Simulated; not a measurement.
Crystal: HfH2.

```
Hf H
1.0
    -1.73900    1.73900    2.18050
     1.73900   -1.73900    2.18050
     1.73900    1.73900   -2.18050
Hf H
1 2
Direct
  0.00000 0.00000 0.00000
  0.25000 0.75000 0.50000
  0.75000 0.25000 0.50000
```

```yaml
Program: an electronic-structure code
Task: relaxation of cell and atoms
Functional: r2SCAN
Potentials_or_basis: built-in PAW
Cutoff: "500 eV (not typed: the program's choice for these potentials)"
k_mesh: 11 × 11 × 11
Occupations: fermi-dirac, width 0.05 eV
Spin: no spin polarisation
Hubbard_terms: Hf d U = 8 eV
```

At the start: volume 8.79 Å³/atom.

**Question.** Where does the relaxation end?

**Answer.** It ends after 8 steps and the volume is 10.89 Å³/atom (+23.8 %); space group I4/mmm (No. 139, to 0.05 Å).

Step by step:
| step | energy change (eV) | largest force (eV/Å) | volume (Å³) |
| --- | --- | --- | --- |
| 1 | 0.0000 | 0.0000 | 26.38 |
| 2 | -0.3537 | 0.0000 | 29.73 |
| 3 | -0.4270 | 0.0000 | 32.09 |
| 4 | -0.4294 | 0.0000 | 32.55 |
| 5 | -0.4294 | 0.0000 | 32.62 |
| 6 | -0.4321 | 0.0000 | 32.62 |
| 7 | -0.4321 | 0.0000 | 32.66 |
| 8 | -0.4321 | 0.0000 | 32.66 |

Final structure:
```yaml
crystal:
  lattice:
    - [-1.88875, 1.88875, 2.28854]
    - [1.88875, -1.88875, 2.28854]
    - [1.88875, 1.88875, -2.28854]
  atoms:
    - { symbol: Hf, position: [0.00000, 0.00000, 0.00000] }
    - { symbol: H, position: [0.25000, 0.75000, 0.50000] }
    - { symbol: H, position: [0.75000, 0.25000, 0.50000] }
```

Caveat: the volume moved by over 15 %; the plane-wave basis is chosen anew once the cell has moved, so the energies of steps on either side of that aren't comparable; the PAW data sets come from PBE, with cores solved anew for the run's functional, which leaves a small shift of forces and pressure; the U is typed as a test and isn't derived for this compound.

The r2SCAN+U cell relaxation behind this (3 atoms in its input) needed 28 s (wall time) on 2 threads of Intel Xeon Platinum 8488C (Sapphire Rapids), with a peak memory of 0.56 GiB. Launch command: `dft run input.yaml --threads 2 --pin off --max-ram 5632MiB --backend cpu --events-out ev --progress --plain --runs-dir out`. The host was shared, so the time is rough. The program was a development build.
